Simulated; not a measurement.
The system is HfTe2.

```
Hf Te
1.0
     3.99240    0.00000    0.00000
    -1.99620    3.45752    0.00000
     0.00000    0.00000    7.03236
Hf Te
1 2
Direct
  0.00000 0.00000 0.00000
  0.66667 0.33333 0.75270
  0.33333 0.66667 0.24730
```

The cell is a database's computed one.

Program: an electronic-structure code. Alike in all runs: potentials or basis built-in PAW; no spin polarisation; cell as given. Hardware: 2 threads of Intel(R) Xeon(R) Processor @ 2.50GHz (Skylake/Cascade Lake), on a shared host.

Q: Order these runs on this cell by their wall time, lowest first.
A. task single point; level PBEsol; k mesh 8 × 8 × 4; cutoff (eV) 420; smearing gaussian 0.1 eV; mesh quality not flagged
B. task band structure; level RPBE; k mesh 8 × 8 × 4; cutoff (eV) 420; smearing gaussian 0.01 eV; points for each segment of the path 14; mesh quality not flagged
C. task band structure; level r2SCAN0; k mesh 4 × 4 × 2; cutoff (eV) 500; smearing fermi-dirac 0.05 eV; points for each segment of the path 4; mesh quality coarse

A: A (7.2 s), B (21 s), C (660 s).

Caveats: some runs use coarse meshes.

Runs at the PBE level aren't shown here.
